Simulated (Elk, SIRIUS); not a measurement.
PBEsol bulk modulus of 12 crystals in 3 set-ups

The same calculation (PBEsol, Γ-centred k mesh with a spacing near 0.25 Å⁻¹, Fermi-Dirac smearing of 0.05 eV, no spin-orbit coupling) was run on each cell with:

- A: Elk, APW+lo, large basis, all-electron
- B: SIRIUS, all-electron FP-LAPW
- C: SIRIUS, PseudoDojo 0.4.1 PBEsol standard (scalar relativistic), cutoffs 960 to 1500 eV

Moduli come from Birch-Murnaghan fits over scaled cells with fixed shape and fractions, which off cubic symmetry can lie above the relaxed values. Among the elements in a form other than the usual one at room conditions: Ga, As. Not every cell is the stable form of its formula. Spin polarisation and spin-orbit coupling are off unless named.

```csv
crystal,A (GPa),B (GPa),C (GPa)
NaCl (Fm-3m),25.86,26.23,25.83
KF (Fm-3m),33.12,33.42,33.24
"In (I4/mmm, 1 atom)",44.20,43.89,44.38
LaSb (Fm-3m),57.55,57.86,57.65
"Ga (Cmcm, 2 atoms)",61.57,62.05,61.43
GaP (F-43m),84.94,85.24,84.64
As (Pm-3m),91.03,90.56,90.92
GaN (F-43m),188.29,188.53,187.78
SiC (F-43m),221.09,220.96,220.58
"WSi2 (I4/mmm, 3 atoms)",234.30,234.41,234.75
BN (F-43m),385.98,385.31,385.15
"WC (P-6m2, 2 atoms)",409.49,409.46,410.70
```

Against the mean of the all-electron results, the mean absolute deviation is C 0.35 %. The largest single deviation is -0.83 %, for NaCl in C. The figures use the values as printed. The all-electron reference has errors of its own basis, so a deviation may be partly its. Meshes of this size aren't converged for metals, which the comparison doesn't need. The functional is the same throughout, so these differences measure potentials, basis sets and numerical settings.

Wall-clock times: PBEsol single point in Elk (11 runs), 70 s to 46 min each on 2 to 4 threads; PBEsol equation of state in Elk (3 atoms), 10 min on 8 threads. They ran on various AMD EPYC, Arm Neoverse and Intel Xeon processors. The times give a sense of scale. The hosts were shared with other jobs, which can slow a run.
